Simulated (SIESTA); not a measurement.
## InAs under changes of volume

One of the cells (29.099 Å³/atom); the others are scaled copies at fixed shape and fractional positions:

```
In As
1.0
     4.33995    0.00000    0.00000
    -2.16998    3.75851    0.00000
     0.00000    0.00000    7.13573
In As
2 2
Cartesian
  0.0000 2.5057 0.0042
  2.1700 1.2528 3.5721
  0.0000 2.5057 2.6753
  2.1700 1.2528 6.2431
```

Measurements of this composition are mostly on another form, of space group No. 216.

```yaml
Program: SIESTA 5.4.2
Functional: PBEsol
Potentials_or_basis: PseudoDojo 0.4 standard (PBEsol files)
Basis: DZP (energy shift 0.003 Ry; two zetas on semicore shells)
Grid_cutoff: 500 Ry
Energy_shift: 0.003 Ry
k_mesh: 7 × 7 × 4
Occupations: fermi-dirac, width 0.05 eV
Spin: no spin polarisation
```

```tsv
volume (Å³/atom)	energy over the lowest point (meV/atom)	pressure (GPa)	largest force (eV/Å)
26.817	14.46	3.4	0.039
27.387	4.84	2.0	0.033
27.958	0.00	0.7	0.029
29.099	4.14	-1.5	0.017
29.670	?	?	?
30.240	21.09	-3.2	0.012
```

Task: What does the run at 29.670 Å³/atom give?

Result: Energy over the lowest point 11.20 meV/atom; pressure -2.4 GPa; largest force 0.014 eV/Å.

Worked out: A Birch-Murnaghan fit of order 3 (a polynomial in V^(-2/3)) to the other rows has its minimum at 28.23 Å³/atom with B0 = V·E''(V) = 58 GPa and B' = 7.1 at fixed shape and positions, which overstates the stiffness. It gives 11.23 meV/atom at 29.670 Å³/atom, against the run's 11.20, and -dE/dV = -2.4 GPa, against -2.4.

Energies are extrapolated to zero smearing.

Caveats: the basis of atomic orbitals isn't converged, which shifts pressures, moduli and gaps.

Timing: 6 timed runs behind this (PBEsol single point; inputs of 4 atoms) needed 53 to 60 s of wall time each (median 55 s), on one thread of Intel Xeon 6975P-C (Granite Rapids). Launch command of the longest: `siesta < InAs.fdf > InAs.out 2>&1`. The hosts were shared with other jobs, which can slow a run.
